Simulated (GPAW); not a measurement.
## BP in GPAW: convergence with plane-wave cutoff (eV)

BP:

```
P B
1.0
     3.18832    0.00000    0.00000
    -1.59416    2.76116    0.00000
     0.00000    0.00000    5.29007
P B
2 2
Direct
  0.33333 0.66667 0.37459
  0.66667 0.33333 0.87459
  0.33333 0.66667 0.00041
  0.66667 0.33333 0.50041
```

Measurements of this composition are mostly on another form, of space group No. 216.

```yaml
Program: GPAW 26.7.0
Task: convergence study
Functional: PBE
Potentials_or_basis: GPAW PAW data sets (gpaw-data 1.2.1)
Cutoff: 300 eV
Basis: pw
k_mesh: 6 × 6 × 3
Occupations: fermi-dirac, width 0.05 eV
Spin: no spin polarisation
```

These are the settings of the first run; the series varies plane-wave cutoff (eV), with any setting tied to it.

Hardware: 1 thread of Arm Neoverse V2 (shared host).

Question: The values tried are 300, 350, 400, 500, 600, 700, 800, 1000, 1200, loosest first. From which on does the pressure stay within 0.1 GPa of the tightest run that finished?

Answer: From 1000 on.

| plane-wave cutoff (eV) | energy less the tightest run, at zero smearing (meV/atom) | pressure (GPa) | gap on the mesh (eV) | SCF cycles | CPU time (s) | peak memory (GiB) |
| --- | --- | --- | --- | --- | --- | --- |
| 300 | 87.72 | -1.50 | 1.007 | 10 | 4.2 | 0.13 |
| 350 | 39.00 | 0.27 | 1.019 | 10 | 4.6 | 0.13 |
| 400 | 18.79 | 1.36 | 1.022 | 10 | 5.1 | 0.13 |
| 500 | 9.41 | 2.07 | 1.024 | 10 | 7.7 | 0.14 |
| 600 | 7.58 | 2.08 | 1.024 | 10 | 8 | 0.15 |
| 700 | 5.28 | 2.03 | 1.024 | 10 | 9.6 | 0.16 |
| 800 | 3.11 | 2.04 | 1.024 | 10 | 13 | 0.16 |
| 1000 | 0.67 | 2.10 | 1.024 | 10 | 16 | 0.18 |
| 1200 | 0.00 | 2.14 | 1.024 | 10 | 23 | 0.21 |

Against the tightest run, the energy stays within 1 meV/atom from 1000 on; the gap on the mesh stays within 0.01 eV from 350 on. The tightest run that finished is the yardstick and may itself not be fully converged.

Caveat, for the tightest run too: the k mesh is coarse; an odd mesh through Γ misses points on the zone boundary, where band edges often lie.
